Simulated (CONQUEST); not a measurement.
Runs of CONQUEST 1.3 on TePb. It takes space group Fm-3m (No. 225, cubic). Conventional cell: a = 6.462 Å, b = 6.462 Å, c = 6.462 Å, α = 90.00°, β = 90.00°, γ = 90.00°. Pb (site symmetry m-3m) is surrounded by 6 Te at 3.23 Å. Te (site symmetry m-3m) is surrounded by 6 Pb at 3.23 Å. 

```csv
level,potentials or basis,cell,k mesh,smearing,gap on the mesh (eV),pressure (GPa),largest force (eV/Å)
PBE,"PseudoDojo NC PBE, SZ, grid cutoff 120 Ha",as given,6 × 6 × 4,fermi-dirac 0.05 eV,0.93,5.6,-
PBE,"PseudoDojo NC PBE, DZ, grid cutoff 120 Ha",as given,6 × 6 × 4,fermi-dirac 0.05 eV,(a),3.8,-
PBE,"PseudoDojo NC PBE, SZP, grid cutoff 120 Ha","atoms moved at random, drawn with an rms of 0.05 Å",6 × 6 × 4,fermi-dirac 0.05 eV,0.92,3.0,0.09
PBE,"PseudoDojo NC PBE, DZP, grid cutoff 120 Ha","atoms moved at random, drawn with an rms of 0.05 Å",6 × 6 × 4,fermi-dirac 0.05 eV,0.81,2.5,0.05
LDA,"PseudoDojo NC LDA, DZP, grid cutoff 80 Ha","atoms moved at random, drawn with an rms of 0.1 Å",5 × 5 × 4,fermi-dirac 0.1 eV,1.24,-0.9,0.19
```

Alike in all rows: task single point; no spin polarisation.

Task: Fill in the values left out.

Result: (a) 0.84.

Caveats: spin-orbit coupling is left out, which as a rule narrows the gap of such compounds by several tenths of an eV; the basis of atomic orbitals isn't converged, which shifts pressures, moduli and gaps; the atomic basis is small (some runs); the box holds several primitive cells, so bands are folded and the points are those of the box's own zone (some runs); the run breaks the cell's symmetry a little (some runs); an odd mesh through Γ misses points on the zone boundary, where band edges often lie (some runs).

A k mesh can miss the band edges, and the runs leave out spin-orbit coupling on Pb, Te.

Wall times: LDA single point, 27 s; PBE single point (4 runs), 14 to 43 s each. They ran on one thread of Intel Xeon Platinum 8488C (Sapphire Rapids). Launch command: `Conquest`. Each time covers all that its run computed. The hosts were shared with other jobs.
